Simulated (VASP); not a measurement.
Write the native input for VASP 6.6.1 that does the following.

```
Task                   : single point
Functional             : PBE
Potentials or basis    : VASP PAW PBE potentials, release 64 (W_sv, Te)
Cutoff                 : 520 eV
k mesh                 : 8 × 5 × 2
Occupations            : gaussian, width 0.015 eV
Spin                   : no spin polarisation
Further INCAR settings : ALGO = Normal; EDIFF = 1e-07
```

The structure of Te2W lies in POSCAR:

```
Te2W
1.0
    3.4960000000      0.0000000000      0.0000000000
    0.0000000000      6.2820000000      0.0000000000
    0.0000000000      0.0000000000     14.0700000000
W Te
4 8
Direct
    0.0000000000      0.9005000000      0.5000000000
    0.5000000000      0.0995000000      0.0000000000
    0.5000000000      0.5414000000      0.5149000000
    0.0000000000      0.4586000000      0.0149000000
    0.5000000000      0.8002000000      0.3600000000
    0.0000000000      0.1998000000      0.8600000000
    0.0000000000      0.8517000000      0.1107000000
    0.5000000000      0.1483000000      0.6107000000
    0.5000000000      0.3559000000      0.1551000000
    0.0000000000      0.6441000000      0.6551000000
    0.0000000000      0.2941000000      0.4035000000
    0.5000000000      0.7059000000      0.9035000000
```

The input as run:

INCAR

```
SYSTEM = Te2W
PREC = Accurate
ENCUT = 520
EDIFF = 1E-7
ISMEAR = 0
SIGMA = 0.015
LREAL = .False.
LASPH = .True.
NELM = 60
ALGO = Normal
ISIF = 2
LWAVE = .False.
LCHARG = .False.
GGA = PE
```

KPOINTS

```
regular mesh
0
Gamma
  8 5 2
  0 0 0
```

Potentials or basis: VASP PAW PBE potentials, release 64 (W_sv, Te).

Launch:

```bash
$ cat potpaw_PBE.64/W_sv/POTCAR potpaw_PBE.64/Te/POTCAR > POTCAR
$ mpirun -np 1 vasp_std > vasp.out
```

It gave:

| Quantity | Value |
| --- | --- |
| Pressure | 2.6 GPa |
| Largest force | 0.234 eV/Å |
| Band gap on the k mesh | none (metal or under the smearing width) |

Caveat: this functional lacks dispersion, which binds the layers, so the pressure and a relaxed spacing across them are unreliable.

It took 22 min on 1 thread of Intel(R) Xeon(R) Platinum 8259CL CPU @ 2.50GHz (Skylake/Cascade Lake), on a shared host, peak memory 0.65 GiB.
